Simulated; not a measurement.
The system is SiO2.

```
Si O
1.0
     4.91497    0.00000    0.00000
    -2.45748    4.25649    0.00000
     0.00000    0.00000    5.43130
Si O
3 6
Cartesian
  2.3047 0.0000 1.8104
  -1.1523 1.9959 3.6209
  1.3051 2.2606 0.0000
  2.7648 2.4969 4.7892
  3.2374 0.6137 2.9788
  1.3702 1.1459 1.1683
  -1.0873 3.1105 2.4525
  0.7800 3.6428 0.6421
  0.3073 1.7596 4.2630
```

The cell comes from a database or a generator and needn't be the stable form of this composition.

Base run:

- Program: an electronic-structure code
- Functional: PBE
- Potentials or basis: built-in PAW
- Cutoff: 600 eV
- Density cutoff: 2400 eV
- k mesh: 6 × 6 × 5
- Occupations: fermi-dirac, width 0.05 eV
- Spin: no spin polarisation

Its results: band gap on the k mesh 5.95 eV, indirect (least direct gap 6.25 eV); pressure 5.5 GPa; largest force 0.284 eV/Å.

Task: After a change of settings the same cell gave: band gap on the k mesh 6.01 eV, indirect (least direct gap 6.31 eV); pressure 7.0 GPa; largest force 0.269 eV/Å. Which change was it?
A. functional from PBE to BLYP; cutoff from 600 eV to 420 eV (not typed: the program's choice for these potentials)
B. potentials or basis from built-in PAW to JTH PAW; cutoff from 600 eV to 1380 eV (not typed: the program's choice for these potentials)
C. cutoff from 600 eV to 420 eV (not typed: the program's choice for these potentials); k mesh from 6 × 6 × 5 to 11 × 11 × 9

Result: A.

BLYP binds less tightly than PBE, so the same cell stands under more pressure.

Caveats: odd divisions of the mesh miss points on the zone boundary, where band edges often lie, so the gap on the mesh can be too wide (some runs); the PAW data sets come from PBE, with cores solved anew for the run's functional, which leaves a small shift of forces and pressure (some runs).

Wall-clock times with 9 atoms in the input: PBE single point (2 runs), 4 to 8.2 s each; BLYP band structure, 10 s; PBE band structure, 52 s. They ran on 4 threads of Arm Neoverse V2. Launch command: `dft run input.yaml --threads 4 --pin off --max-ram 11264MiB --backend cpu --events-out ev --progress --plain --runs-dir out`. Each time covers all that its run computed. The hosts were shared, and the program was a development build.
